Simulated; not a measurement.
Runs of the program on ZrSeS. The cell holds a slab with vacuum, 6 atoms: a = 3.750 Å, b = 3.750 Å, c = 24.232 Å, α = 90.00°, β = 90.00°, γ = 120.00°.

| potentials or basis | cutoff (eV) | gap on the mesh (eV) | largest force (eV/Å) | work function (eV) |
| --- | --- | --- | --- | --- |
| SPMS NC | 816 | (a) | 0.20 | 5.49 |
| JTH PAW | 990 | 0.75 | 0.17 | 5.50 |
| built-in PAW | 420 | 0.74 | 0.17 | 5.49 |
| built-in PAW earlier set | 580 | 0.74 | 0.17 | 5.49 |
| PseudoDojo standard (PBE files) | 1170 | 0.73 | 0.18 | 5.49 |
| PseudoDojo stringent (PBE files) | 1415 | 0.73 | 0.18 | 5.49 |

Alike in all rows: task relaxation of the atoms; level PBE; no spin polarisation; cell atoms relaxed from: the (0 0 1) slab of ZrSeS, cut from the database cell, not relaxed; k mesh 8 × 8 × 1; smearing fermi-dirac 0.05 eV.

Problem. Estimate the missing entries.

Solution. (a) 0.71.

Caveats: without dispersion, layers of such crystals drift apart on relaxing, which shifts levels and gaps.

A k mesh can miss the band edges, and the runs leave out spin-orbit coupling on Se, Zr.

The runs don't all hold the same shells in valence.

Timing: 6 timed runs behind this (PBE relaxation; inputs of 6 atoms) took 23 s to 2.8 min of wall time each (median 61 s), on 4 threads of Arm Neoverse V1. The hosts were shared, so the times are rough. The program was a development build.
